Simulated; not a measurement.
Crystal: Ti2Sn.

```xyz
6
Lattice="4.6530 0.0000 0.0000 -2.3265 4.0296 0.0000 0.0000 0.0000 5.7000" Properties=species:S:1:pos:R:3 pbc="T T T"
Sn    2.3265    1.3432    4.2750
Sn    0.0000    2.6864    1.4250
Ti    0.0000    0.0000    2.8500
Ti    0.0000    0.0000    0.0000
Ti    2.3265    1.3432    1.4250
Ti    0.0000    2.6864    4.2750
```

Base run:

| Property | Result |
| --- | --- |
| Program | unnamed code |
| Functional | r2SCAN |
| Potentials or basis | built-in PAW |
| Cutoff | 500 eV |
| Density cutoff | 2000 eV |
| k mesh | 7 × 7 × 5 |
| Occupations | fermi-dirac, width 0.05 eV |
| Spin | no spin polarisation |

Its results: pressure 2.7 GPa.

After a change of settings the same cell gave: pressure -4.4 GPa. Which change was it?
A. functional from r2SCAN to PBEsol; cutoff from 500 eV to 420 eV; density cutoff from 2000 eV to 1680 eV; spin from no spin polarisation to spin-orbit coupling, no magnetisation; potential files from those of the base run to others of the same set
B. functional from r2SCAN to PBEsol; cutoff from 500 eV to 420 eV; density cutoff from 2000 eV to 1680 eV
C. functional from r2SCAN to LDA; cutoff from 500 eV to 420 eV; density cutoff from 2000 eV to 1680 eV

C.

Caveats: the PAW data sets come from PBE, with cores solved anew for the run's functional, which leaves a small shift of forces and pressure.

Not every run made on this cell is shown here.

Time and hardware: 5 timed runs behind this (inputs of 6 atoms) took 3.9 s to 3.8 min of wall time each (median 43 s), on 1 to 2 threads of various AMD EPYC and Intel Xeon processors, plus one NVIDIA H100 GPU for one of the runs. The hosts were shared with other jobs. The program was a development build.
